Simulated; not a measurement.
## AlGaP2: how the free axis answers a strain

AlGaP2, P-4m2, a = 3.896 Å, c = 5.502 Å. The structure is a Materials Project entry; whether it is the stable form wasn't checked. The program: PBE, PAW, 420 eV, Γ-centred 8×8×6 mesh on 4 atoms, Gaussian smearing 0.02 eV; no spin polarisation. Series: biaxial strain in the a-b plane, c and atoms relaxed; x is the strain in per cent. y is the change of c in per cent of 5.502 Å.

| x (%) | y (%) |
| --- | --- |
| -4.5 | 4.00 |
| -3.0 | ? |
| -1.5 | 1.37 |
| 0.0 | 0.00 |
| 1.5 | -1.35 |
| 3.0 | -2.77 |
| 4.5 | -4.23 |

**Question.** Fit y = c1 x + c2 x² to the other rows, say what c1 measures, and predict the missing y.

**Answer.** Least squares on the rows shown. y = −0.9126 x − 0.005380 x². With no stress along c, c1 = −2C13/C33 = -0.913. At x = -3.0 the fit asked for gives 2.69 %. The run gave 2.70 %, so the fit is 0.01 % too low, within the rms miss on the fitted rows (0.02 %).

Run times: 14 of the runs behind this (inputs of 4 atoms) needed 2.9 to 50 s of wall time each (median 20 s), on one thread of AMD EPYC 9R45 (Zen 5) or Intel Xeon Platinum 8488C (Sapphire Rapids). The hosts were shared, and the program was a development build.
